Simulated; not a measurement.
The system is NiS.

```xyz
4
Lattice="3.4250 0.0000 0.0000 -1.7125 2.9661 0.0000 0.0000 0.0000 5.3400" Properties=species:S:1:pos:R:3 pbc="T T T"
Ni    0.0000    0.0000    2.6700
Ni    0.0000    0.0000    0.0000
S     1.7125    0.9887    4.0050
S     0.0000    1.9774    1.3350
```

Base run:

```yaml
Program: an electronic-structure code
Functional: LDA
Potentials_or_basis: built-in PAW
Cutoff: 420 eV
Density_cutoff: 1680 eV
k_mesh: 9 × 9 × 5
Occupations: fermi-dirac, width 0.05 eV
Spin: collinear spin, ferromagnetic start
Starting_moments: "[1.0, 1.0, 0.0, 0.0] μB"
```

Its results: pressure -12.5 GPa; net moment 0.00 μB per cell.

Question: After a change of settings the same cell gave: pressure -3.1 GPa; net moment 0.00 μB per cell; site moments Ni +0.93, -0.93; S +0.00 μB. Which change was it?
A. functional from LDA to r2SCAN; cutoff from 420 eV to 500 eV; density cutoff from 1680 eV to 2000 eV
B. hubbard terms from none to Ni d U = 2 eV; hubbard projectors from none to ortho-atomic (the default)
C. functional from LDA to PBEsol; hubbard terms from none to Ni d U = 2 eV; hubbard projectors from none to ortho-atomic (the default)

Answer: C.

Caveats: the PAW data sets come from PBE, with cores solved anew for the run's functional, which leaves a small shift of forces and pressure; the magnetic or orbital state may not be the lowest (some runs).

Not every run made on this cell is shown here.

Cost: 10 timed runs behind this (inputs of 4 atoms) needed 27 s to 36 min of wall time each (median 85 s), on 2 threads of Arm Neoverse V1 or Intel Xeon at 2.5 GHz (Skylake/Cascade Lake). Among them: PBEsol band structure, 27 s; LDA band structure, 33 s; PBEsol+U band structure, 54 s; LDA+U band structure, 57 s. The times give a sense of scale, and aren't a controlled comparison. The hosts were shared, so the times are rough. The program was a development build.
